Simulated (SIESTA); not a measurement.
# BeSe under changes of volume

One of the cells (16.616 Å³/atom); the others are scaled copies at fixed shape and fractional positions:

```
Se Be
1.0
     0.00000    2.55179    2.55179
     2.55179    0.00000    2.55179
     2.55179    2.55179    0.00000
Se Be
1 1
Direct
  0.75000 0.75000 0.75000
  0.00000 0.00000 0.00000
```

| Property | Result |
| --- | --- |
| Program | SIESTA 5.4.2 |
| Functional | PBEsol |
| Potentials or basis | PseudoDojo 0.4 standard (PBEsol files) |
| Basis | DZP (energy shift 0.003 Ry; two zetas on semicore shells) |
| Grid cutoff | 800 Ry |
| Energy shift | 0.003 Ry |
| k mesh | 9 × 9 × 9 |
| Occupations | fermi-dirac, width 0.05 eV |
| Spin | no spin polarisation |

| volume (Å³/atom) | energy over the lowest point (meV/atom) | pressure (GPa) | gap on the mesh (eV) |
| --- | --- | --- | --- |
| 15.313 | ? | ? | ? |
| 15.639 | 31.98 | 8.6 | 2.64 |
| 15.965 | 17.25 | 5.9 | 2.68 |
| 16.616 | 2.85 | 2.1 | 2.76 |
| 16.942 | 0.00 | 0.7 | 2.79 |
| 17.268 | 0.20 | -1.0 | 2.82 |

Problem. What does the run at 15.313 Å³/atom give?

Solution. Energy over the lowest point 51.88 meV/atom; pressure 11.0 GPa; gap on the mesh 2.60 eV.

Worked out: A Birch-Murnaghan fit of order 3 (a polynomial in V^(-2/3)) to the other rows has its minimum at 17.12 Å³/atom with B0 = V·E''(V) = 46 GPa (rough, since the energies scatter). It gives 53.06 meV/atom at 15.313 Å³/atom, against the run's 51.88, and -dE/dV = 12.2 GPa, against 11.0. A straight line through the other rows of the gap, of slope 1.84 eV per unit of ln V, extrapolates to 2.60 eV, against the run's 2.60.

Energies are extrapolated to zero smearing.

Caveats: short orbitals over semicore shells can move pressures by several GPa; an odd mesh through Γ misses points on the zone boundary, where band edges often lie; the basis of atomic orbitals isn't converged, which shifts pressures, moduli and gaps. Spin-orbit coupling on Se is left out.

Timing: 6 timed runs behind this (PBEsol single point; inputs of 2 atoms) took 33 to 37 s of wall time each (median 35 s), on one thread of Arm Neoverse V1. Launch command of the longest: `siesta BeSe.fdf > BeSe.out 2>&1`. The hosts were shared with other jobs.
